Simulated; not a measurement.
**Phonons of InAs**

Level of theory: DFT, PBEsol, scalar-relativistic, no spin polarisation; plane waves to 420 eV with PAW datasets, Gaussian smearing of 0.15 eV. The datasets are the program's generated set soft_2.

```cif
data_structure
_symmetry_space_group_name_H-M 'P 1'
_symmetry_Int_Tables_number 1
_cell_length_a 4.3042
_cell_length_b 4.3042
_cell_length_c 4.3042
_cell_angle_alpha 60.000
_cell_angle_beta 60.000
_cell_angle_gamma 60.000
_cell_volume 56.39
loop_
_atom_site_label
_atom_site_type_symbol
_atom_site_fract_x
_atom_site_fract_y
_atom_site_fract_z
_atom_site_occupancy
In1 In 0.00000 0.00000 0.00000 1
As1 As 0.75000 0.75000 0.75000 1
```

The chain of runs began from a cell as deposited in COD, expanded in volume. Of that entry: the entry's cell lengths or inner coordinates differ somewhat from later room-temperature determinations.

Force constants come from finite displacements in a 2×2×2 supercell (the unit cell's 10×10×10 k-mesh, folded to it); the long-range dipole term is not included. Points in reciprocal vectors of this cell: Γ = (0.000, 0.000, 0.000), X = (-0.500, -0.500, 0.000), U = (-0.375, -0.375, 0.250), K = (-0.375, 0.000, 0.375), L = (0.000, 0.000, 0.500), W = (-0.500, -0.250, 0.250).

Question: Is the structure dynamically stable along this path, and where does the spectrum end?

Answer: Yes: no branch is imaginary beyond numerical noise. The highest frequency is 217 cm⁻¹, between K and Γ. Points that don't fit the supercell are interpolated.

Frequencies at the named points (cm⁻¹, imaginary ones negative):
| point | ω (cm⁻¹) |
| --- | --- |
| Γ | 0 0 0 209 209 209 |
| X | 48 48 164 192 210 210 |
| U | 47 83 149 188 209 216 |
| K | 47 83 149 188 209 216 |
| L | 41 41 147 200 209 209 |
| W | 61 84 146 185 213 214 |

Question: What does the harmonic approximation give for the vibrational free energy, entropy and heat capacity?

Answer: Zero-point energy 26.4 meV/atom.
```csv
T (K),F_vib (meV/atom),S (J/K per mole of atoms),C_V (J/K per mole of atoms)
100,19.0,16.3,17.3
200,-5.7,30.3,22.5
300,-42.3,39.7,23.8
400,-87.2,46.7,24.3
500,-138.5,52.1,24.5
600,-194.9,56.6,24.6
700,-255.6,60.4,24.7
800,-319.9,63.7,24.8
900,-387.5,66.6,24.8
1000,-457.9,69.2,24.8
```

The highest mode, 217 cm⁻¹, is worth 310 K. At 300 K the heat capacity has reached 95 % of the classical limit 3R = 24.9 J/K per mole of atoms: a mode at k_BT already holds 92 % of its classical share, and one at 1.5 k_BT 83 %.

The crystal is a metal or nearly so; low and unstable modes depend on mesh and smearing.

It ran for 4.1 min on 4 threads of Intel(R) Xeon(R) Processor @ 2.50GHz (Skylake/Cascade Lake), on a shared host, peak memory 2.4 GiB.
